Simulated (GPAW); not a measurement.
Write a Python script for GPAW 26.7.0 that does the following.

| Property | Result |
| --- | --- |
| Task | single point |
| Functional | PBE |
| Potentials or basis | GPAW PAW data sets (gpaw-data 1.2.1) |
| Cutoff | 800 eV |
| Basis | pw |
| k mesh | 10 × 10 × 10 |
| Occupations | fermi-dirac, width 0.05 eV |
| Spin | no spin polarisation |
| Maxiter | 150 |

The structure of AgO lies in AgO.cif:

```cif
data_AgO
_cell_length_a 3.40542626
_cell_length_b 3.40542626
_cell_length_c 3.40542626
_cell_angle_alpha 60.00000000
_cell_angle_beta 60.00000000
_cell_angle_gamma 60.00000000
_space_group_name_H-M_alt 'P1'
_space_group_name_Hall 'P 1'
_space_group_IT_number 1
loop_
_space_group_symop_operation_xyz
'x,y,z'
loop_
_atom_site_label
_atom_site_type_symbol
_atom_site_symmetry_multiplicity
_atom_site_Wyckoff_symbol
_atom_site_fract_x
_atom_site_fract_y
_atom_site_fract_z
_atom_site_occupancy
Ag1 Ag 1 a 0.0000000000 0.0000000000 0.0000000000 1
O1 O 1 a 0.7500000000 0.7500000000 0.7500000000 1
```

One way to write it, as run:

run.py

```python
from ase.io import read
from gpaw import PW
from gpaw.dft import DFT

atoms = read('AgO.cif')

dft = DFT(atoms,
          mode=PW(800),
          xc='PBE',
          kpts={'size': (10, 10, 10), 'gamma': True},
          occupations={'name': 'fermi-dirac', 'width': 0.05},
          nbands=22,
          convergence={'density': 1e-05, 'energy': 1e-05},
          maxiter=150,
          txt='gpaw.txt')
print(f'Energy: {dft.calculate_energy():.6f} eV')
print('Forces (eV/A):')
print(dft.calculate_forces().round(4))
print('Stress (eV/A^3):', dft.calculate_stress().round(6))
dft.write_gpw_file('gs.gpw')
```

Potentials or basis: GPAW PAW data sets (gpaw-data 1.2.1), pw.

The run is started by

```console
$ OMP_NUM_THREADS=1 python run.py
```

It gave:

```yaml
Pressure: 18.2 GPa
Band_gap_on_the_k_mesh: none (metal or under the smearing width)
```

Caveat: so large a pressure means that the cell lies far from this level's equilibrium, or that cutoff or potentials fall short; an odd number of electrons without spin polarisation forces a metal; a magnetic or distorted state may lie lower.

It took 34 s on 1 thread of Arm Neoverse V1, on a shared host, peak memory 0.18 GiB.
